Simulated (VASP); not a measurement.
# HgS (F-43m) in VASP: further runs, part 2 of 2

VASP 6.6.1. Earlier steps stand in the parts before.

## 4. Single point, PBE

Input file INCAR:

```
  ALGO = Fast
  EDIFF = 1E-6
  ENCUT = 520
  GGA = PE
  ISIF = 2
  ISMEAR = 0
  LASPH = T
  LCHARG = F
  LREAL = F
  LWAVE = F
  NBANDS = 16
  NELM = 100
  PREC = Accurate
  SIGMA = 0.022
```

Input file KPOINTS:

```
k-points
0
Gamma
  8 8 8
```

Input file POSCAR:

```
HgS
1.0
    0.0000000000      2.9258500000      2.9258500000
    2.9258500000      0.0000000000      2.9258500000
    2.9258500000      2.9258500000      0.0000000000
Hg S
1 1
Direct
    0.0000000000      0.0000000000      0.0000000000
    0.7500000000      0.7500000000      0.7500000000
```

Potentials or basis: VASP PAW PBE potentials, release 64 (Hg, S).

Command:

```sh
$ cat potpaw_PBE.64/Hg/POTCAR potpaw_PBE.64/S/POTCAR > POTCAR
$ mpirun -np 1 vasp_std > vasp.out
```

OUTCAR:

```text
EDIFF = 1E-6
   ENCUT = 520
   GGA = PE
   ISIF = 2
   ISMEAR = 0
   LASPH = T
   LREAL = F
   NELM = 100
   PREC = Accurate

 ion  position               nearest neighbor table
   1  0.000  0.000  0.000-   2 2.53   2 2.53   2 2.53   2 2.53
   2  0.750  0.750  0.750-   1 2.53   1 2.53   1 2.53   1 2.53

  LATTYP: Found a face centered cubic cell.
 ALAT       =     5.8517000000

  Lattice vectors:

 A1 = (   0.0000000000,   2.9258500000,   2.9258500000)
[... 644 lines left out ...]
------------------------ aborting loop because EDIFF is reached ----------------------------------------

  FORCE on cell =-STRESS in cart. coord.  units (eV):
  Direction    XX          YY          ZZ          XY          YZ          ZX
  --------------------------------------------------------------------------------------
  -------------------------------------------------------------------------------------
  Total        1.4338057      1.4338057      1.4338057     -0.0000000      0.0000000      0.0000000
  in kB       45.8579571     45.8579571     45.8579571     -0.0000000      0.0000000      0.0000000
  external PRESSURE =      45.8579571 kB  Pullay stress =       0.0000000 kB

 VOLUME and BASIS-vectors are now :
 -----------------------------------------------------------------------------
  energy-cutoff  :      520.00
  volume of cell :       50.09
      direct lattice vectors                 reciprocal lattice vectors
     0.000000000  2.925850000  2.925850000    -0.170890510  0.170890510  0.170890510
     2.925850000  0.000000000  2.925850000     0.170890510 -0.170890510  0.170890510
     2.925850000  2.925850000  0.000000000     0.170890510  0.170890510 -0.170890510

 POSITION                                       TOTAL-FORCE (eV/Angst)
 -----------------------------------------------------------------------------------
      0.00000      0.00000      0.00000         0.000000     -0.000000      0.000000
      4.38877      4.38877      4.38877        -0.000000      0.000000     -0.000000
 -----------------------------------------------------------------------------------
    total drift:                                0.000000      0.000000      0.000000

  FREE ENERGIE OF THE ION-ELECTRON SYSTEM (eV)
  ---------------------------------------------------
  free  energy   TOTEN  =        -4.5012982546 eV

  energy  without entropy=       -4.5012319700  energy(sigma->0) =       -4.50126511
```

OSZICAR:

```text
N       E                     dE             d eps       ncg     rms          rms(c)
DAV:   1     0.112433587816E+03    0.11243E+03   -0.85968E+03   928   0.101E+03
DAV:   2    -0.921407980486E+00   -0.11335E+03   -0.10598E+03  1152   0.247E+02
DAV:   3    -0.492652086631E+01   -0.40051E+01   -0.39965E+01  1128   0.479E+01
DAV:   4    -0.495250174896E+01   -0.25981E-01   -0.25978E-01  1224   0.390E+00
DAV:   5    -0.495285452440E+01   -0.35278E-03   -0.35277E-03  1104   0.439E-01    0.107E+01
RMM:   6    -0.451749772878E+01    0.43536E+00   -0.67248E-01   935   0.508E+00    0.843E+00
RMM:   7    -0.450400727094E+01    0.13490E-01   -0.11710E-01   982   0.188E+00    0.319E+00
RMM:   8    -0.450115438483E+01    0.28529E-02   -0.78716E-03  1048   0.715E-01    0.860E-01
RMM:   9    -0.450123435101E+01   -0.79966E-04   -0.17881E-03  1088   0.327E-01    0.159E-01
RMM:  10    -0.450127615444E+01   -0.41803E-04   -0.30684E-04  1078   0.133E-01    0.129E-01
RMM:  11    -0.450129700889E+01   -0.20854E-04   -0.95464E-05  1032   0.848E-02    0.477E-02
RMM:  12    -0.450129796805E+01   -0.95915E-06   -0.20469E-05  1088   0.343E-02    0.108E-02
RMM:  13    -0.450129825462E+01   -0.28657E-06   -0.38022E-06   932   0.153E-02
   1 F= -.45012983E+01 E0= -.45012651E+01  d E =-.662846E-04
```

Wall time 8.6 s (1 thread of Intel Xeon 6975P-C (Granite Rapids), shared host); peak memory 0.18 GiB.

Results:

```yaml
Free_energy: -4.5013 eV
Pressure: 4.6 GPa
Band_gap_on_the_k_mesh: none (metal or under the smearing width)
```

## 5. Single point, PBE

Input file INCAR:

```
SYSTEM = HgS
ALGO = Normal ; EDIFF = 1E-6
ENCUT = 520 ; GGA = PE
ISIF = 2 ; ISMEAR = 0
LASPH = .TRUE. ; LCHARG = .FALSE.
LREAL = .FALSE. ; LWAVE = .FALSE.
NELM = 100 ; PREC = Accurate
SIGMA = 0.028000000000000004
```

Input file KPOINTS:

```
k-points
0
G
  8 8 8
  0 0 0
```

POSCAR is that of step 4.

Command:

```sh
$ cat potpaw_PBE.64/Hg/POTCAR potpaw_PBE.64/S/POTCAR > POTCAR
$ mpirun -np 1 vasp_std > vasp.out
```

It took 26 s on 1 thread of AMD EPYC 7R43 (Zen 3), shared host; peak memory 0.14 GiB.

The run converged. Its results:

- Free energy: -4.5013 eV
- Pressure: 4.7 GPa
- Band gap on the k mesh: none (metal or under the smearing width)

Levels at points of the mesh, in eV from the Fermi level:
```csv
k point,band 5,band 6,band 7,band 8,band 9,band 10,band 11,band 12,band 13
"(0.00, 0.00, 0.00)",-6.20,-6.20,-0.45,-0.01,-0.01,-0.01,6.02,6.02,6.02
"(0.50, 0.00, 0.00)",-6.13,-5.80,-5.54,-0.99,-0.99,1.60,6.76,6.76,6.94
"(0.50, 0.50, 0.00)",-6.04,-5.77,-4.88,-2.35,-2.35,3.22,3.42,8.55,10.25
```

## 6. Relaxation of cell and atoms, BLYP+D3

Input file INCAR:

```
SYSTEM = HgS
  PREC = Accurate
  ENCUT = 600
  EDIFF = 1E-6
  ISMEAR = -1
  SIGMA = 0.05
  LREAL = .FALSE.
  LASPH = .TRUE.
  NELM = 80
  ALGO = Normal
  ISIF = 3
  LWAVE = .FALSE.
  LCHARG = .FALSE.
  GGA = B5
  ALDAX = 1.0
  AGGAX = 1.0
  AGGAC = 1.0
  ALDAC = 0.0
  IVDW = 11
  VDW_S6 = 1.0
  VDW_S8 = 1.682
  VDW_SR = 1.094
  VDW_SR8 = 1.0
  IBRION = 2
  NSW = 60
  EDIFFG = -0.01
```

Input file KPOINTS:

```
regular mesh
0
G
  8 8 8
  0 0 0
```

POSCAR is that of step 5.

Potentials or basis: VASP PAW PBE potentials, release 64 (Hg, S).

Command:

```sh
$ cat potpaw_PBE.64/Hg/POTCAR potpaw_PBE.64/S/POTCAR > POTCAR
$ mpirun -np 1 vasp_std > vasp.out
```

It took 2.5 min on 1 thread of AMD EPYC 7R43 (Zen 3), shared host; peak memory 0.18 GiB.

Results (log left out):

```
Free energy                            : -4.6820 eV
Relaxed volume                         : 26.26 Å³/atom
Relaxed cell                           : a = 4.203 Å, b = 4.203 Å, c = 4.203 Å, α = 60.00°, β = 60.00°, γ = 60.00°
Space group after relaxing (to 0.05 Å) : F-43m (No. 216)
Energy gained by relaxing              : 10.9 meV/atom
Ionic steps                            : 3
Pressure after relaxing                : 0.0 GPa
Band gap on the k mesh                 : none (metal or under the smearing width)
Dispersion energy per atom             : -0.559 eV
```

The path:
```csv
step,energy change (eV),largest force (eV/Å),pressure (GPa),volume (Å³)
1,0.0000,0.0000,3.04,50.09
2,-0.0179,0.0000,-1.12,53.62
3,-0.0218,0.0000,0.03,52.51
```

Final structure:
```
Hg S
1.0
     0.00000    2.97218    2.97218
     2.97218    0.00000    2.97218
     2.97218    2.97218    0.00000
Hg S
1 1
Direct
  0.00000 0.00000 0.00000
  0.75000 0.75000 0.75000
```

Levels at points of the mesh, in eV from the Fermi level:
```csv
k point,band 5,band 6,band 7,band 8,band 9,band 10,band 11,band 12,band 13
"(0.00, 0.00, 0.00)",-6.07,-6.07,-0.62,-0.06,-0.06,-0.06,6.06,6.06,6.06
"(0.50, 0.00, 0.00)",-6.01,-5.71,-5.23,-0.95,-0.95,1.50,6.77,6.77,6.80
"(0.50, 0.50, 0.00)",-5.94,-5.69,-4.71,-2.18,-2.18,3.09,3.53,8.47,9.94
```

Caveat: the PAW data sets were made with another functional, which shifts forces and pressure a little; pairwise dispersion overbinds metals, which lowers pressure and volume. Spin-orbit coupling is left out, which matters for the levels of Hg.

## 7. The reference run

An earlier run on the cell as given: functional PBEsol; potentials or basis VASP PAW PBE potentials, release 64 (Hg, S); cutoff 520 eV; k mesh 8 × 8 × 8; occupations fermi-dirac, width 0.05 eV; no spin polarisation.

* Pressure: 1.2 GPa
* Band gap on the k mesh: none (metal or under the smearing width)

## 8. Overview

```csv
task,level,cell,k mesh,cutoff (eV),smearing,grid for exact exchange (PRECFOCK),exchange at q = 0,ladder,mesh quality,gap on the mesh (eV),pressure (GPa),relaxed volume (Å³/atom)
single point,PBE,as given,8 × 8 × 8,520,gaussian 0.015 eV,-,-,-,not flagged,none,4.7,-
relaxation of cell and atoms,PBEsol0,relaxed,4 × 4 × 4,600,fermi-dirac 0.05 eV,Normal,default,-,coarse,1.06,0.0,25.14
single point,PBE,as given,8 × 8 × 8,520,gaussian 0.022 eV,-,-,-,not flagged,none,4.6,-
single point,PBE,as given,8 × 8 × 8,520,gaussian 0.028 eV,-,-,-,not flagged,none,4.7,-
relaxation of cell and atoms,BLYP+D3,relaxed,8 × 8 × 8,600,fermi-dirac 0.05 eV,-,-,-,not flagged,none,0.0,26.26
single point,PBEsol,as given,8 × 8 × 8,520,fermi-dirac 0.05 eV,-,-,free,not flagged,none,1.2,-
```

Alike in all rows: potentials or basis VASP PAW PBE potentials, release 64 (Hg, S); no spin polarisation.

Caveats: some runs use coarse meshes; the PAW data sets were made with another functional, which shifts forces and pressure a little (some runs); spin-orbit coupling is left out, which moves the levels of the heavy elements (some runs); pairwise dispersion overbinds metals, which lowers pressure and volume (some runs).

Absolute energies hang on the potentials; compare differences alone.
